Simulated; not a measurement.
**MgS: what changed settings do**

All trials start from this input:

```yaml
crystal:
  lattice:
    - [0.0, 2.6043975556, 2.6043975556]
    - [2.6043975556, 0.0, 2.6043975556]
    - [2.6043975556, 2.6043975556, 0.0]
  atoms:
    - { symbol: Mg, position: [0.0, 0.0, 0.0] }
    - { symbol: S, position: [0.5, 0.5, 0.5] }
basis:
  ecutwfc: 420
kpoints:
  mp_grid: { grid: [6, 6, 6] }
hamiltonian:
  xc: pbe
scf:
  occupations: { method: gaussian, width: 0.1 }
output:
  forces: true
  stress: true
  eigenvalues: true
```

Command:

```bash
dft run input.yaml --threads 1 --pin off --max-ram 1331MiB --backend cpu --events-out ev --progress --plain --runs-dir out
```

The run converges in 6 SCF iterations on 16 irreducible k-points: pressure 0.94 GPa, gap on the sampled k-points 2.78 eV.

The inputs are trials, many of them unsound on purpose. Their numbers show the effect of the settings and aren't properties of the material. Each trial's input is given as a difference from the reference's; energies are extrapolated to zero smearing where there is one, and pressure is positive in compression.

Trial 1:

```diff
 crystal:
+  symmetry: { space_group: 225 }
 kpoints:
-  mp_grid: { grid: [6, 6, 6] }
+  mp_grid: { grid: [2, 2, 2] }
 scf:
+  n_extra_bands: 30
+  max_iter: 97
```

The program refuses the input:

```text
Error: YAML parse error: error: line 9 column 15: unknown field `space_group`, expected one of detect, time_reversal, analysis, tolerance, snap_tolerance, spin_inversion_symmetry
```

Next try, with these keys changed back:

```diff
 crystal:
-  symmetry: { space_group: 225 }
```

The run converges in 6 SCF iterations on 3 irreducible k-points: energy 692 meV per atom above the reference, pressure 7.75 GPa, gap on the sampled k-points 2.46 eV.

Trial 2:

```diff
 kpoints:
-  mp_grid: { grid: [6, 6, 6] }
+  mp_grid: { grid: [2, 2, 2] }
+md:
+  timestep: 1.0
+  n_steps: 3
+  ensemble: nvt_nose_hoover
+  temperature: 300
+  initial_velocities: maxwell_boltzmann
+  seed: 68
```

The trajectory runs its 3 steps, with temperatures 300, 300, 298, 296 K; at its end: pressure 7.77 GPa, largest force 0.043 eV/Å, gap on the sampled k-points 2.46 eV. It warns that the SCF threshold is loose for the stress.

Trial 3:

```diff
 basis:
-  ecutwfc: 420
+  ecutwfc: 350
 kpoints:
+  band_path: { path: [[0, 0, 0], [0.5, 0, 0], [0.5, 0.5, 0.5]], npoints: 4 }
 scf:
-  occupations: { method: gaussian, width: 0.1 }
+  occupations: { method: tetrahedron_uncorrected }
```

The run converges in 7 SCF iterations on 16 irreducible k-points: energy 1.04 meV per atom above the reference, pressure 0.95 GPa, gap on the sampled k-points 2.78 eV. It warns that the printed bands weren't solved further after the SCF; that the cutoff lies under the recommended one, 420 eV for these potentials.

Trial 4:

```diff
 basis:
-  ecutwfc: 420
+  ecutrho_ratio: 6
 kpoints:
-  mp_grid: { grid: [6, 6, 6] }
+  mp_grid: { grid: [2, 2, 2] }
 scf:
-  occupations: { method: gaussian, width: 0.1 }
+  occupations: { method: methfessel_paxton, width: 0.28 }
 output:
-  forces: true
+  forces: false
+dielectric:
+  field_mesh: kpoints
```

The program refuses the input:

```text
Error: dielectric: with output.stress: true / relax.cell: / md.ensemble: npt_langevin / elastic: — a dielectric run assembles no stress — the request is not carried onto its reference SCF, so the run would end without the tensor the deck asked for; drop the stress request and compute the stress in a separate scf run of the same crystal
```

Next try, with these keys changed back:

```diff
-dielectric:
-  field_mesh: kpoints
```

The run converges in 6 SCF iterations on 3 irreducible k-points: energy 692 meV per atom above the reference, pressure 7.75 GPa, gap on the sampled k-points 2.46 eV.

Trial 5:

```diff
-basis:
-  ecutwfc: 420
+basis: {}
 kpoints:
-  mp_grid: { grid: [6, 6, 6] }
+  mp_grid: { grid: [4, 4, 4], shift: [0.56, 0.28, 0.62] }
 hamiltonian:
-  xc: pbe
+  xc: lda
 scf:
-  occupations: { method: gaussian, width: 0.1 }
+  occupations: { method: tetrahedron_uncorrected }
+  max_iter: 20
```

The run converges in 6 SCF iterations on 64 irreducible k-points: pressure -3.60 GPa, gap on the sampled k-points 3.30 eV. It warns that the printed bands weren't solved further after the SCF; that the mesh lowers the symmetry.